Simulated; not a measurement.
The system is ScF3.

```
Sc F
1.0
     4.01245    0.00000    0.00000
     0.00000    4.01245    0.00000
     0.00000    0.00000    4.01245
Sc F
1 3
Direct
  0.00000 0.00000 0.00000
  0.00000 0.00000 0.50000
  0.00000 0.50000 0.00000
  0.50000 0.00000 0.00000
```

Base run:

- Program: an electronic-structure code
- Functional: r2SCAN
- Potentials or basis: built-in PAW
- Cutoff: 500 eV (not typed: the program's choice for these potentials)
- k mesh: 7 × 7 × 7
- Occupations: fermi-dirac, width 0.05 eV
- Spin: no spin polarisation
- Hubbard terms: Sc d U = 5 eV

Its results: band gap on the k mesh 8.42 eV, indirect (least direct gap 8.94 eV); pressure 5.4 GPa.

Problem. After a change of settings the same cell gave: band gap on the k mesh 7.59 eV, indirect (least direct gap 8.09 eV); pressure 2.9 GPa. Which change was it?
A. hubbard terms from Sc d U = 5 eV to none; hubbard projectors from ortho-atomic (the default) to none
B. hubbard terms from Sc d U = 5 eV to Sc d U = 2 eV
C. hubbard terms from Sc d U = 5 eV to Sc d U = 1 eV

Solution. B.

Caveats: odd divisions of the mesh miss points on the zone boundary, where band edges often lie, so the gap on the mesh can be too wide; the PAW data sets come from PBE, with cores solved anew for the run's functional, which leaves a small shift of forces and pressure; the density of states is complete only up to the lowest level of the last band computed.

Time and hardware: 8 timed runs behind this (inputs of 4 atoms) needed 5.3 to 6.5 s of wall time each (median 6.2 s), on 2 threads of Arm Neoverse V1. Launch command: `dft run input.yaml --threads 2 --pin off --max-ram 5632MiB --backend cpu --events-out ev --progress --plain --runs-dir out`. The hosts were shared, so the times are rough. The program was a development build.
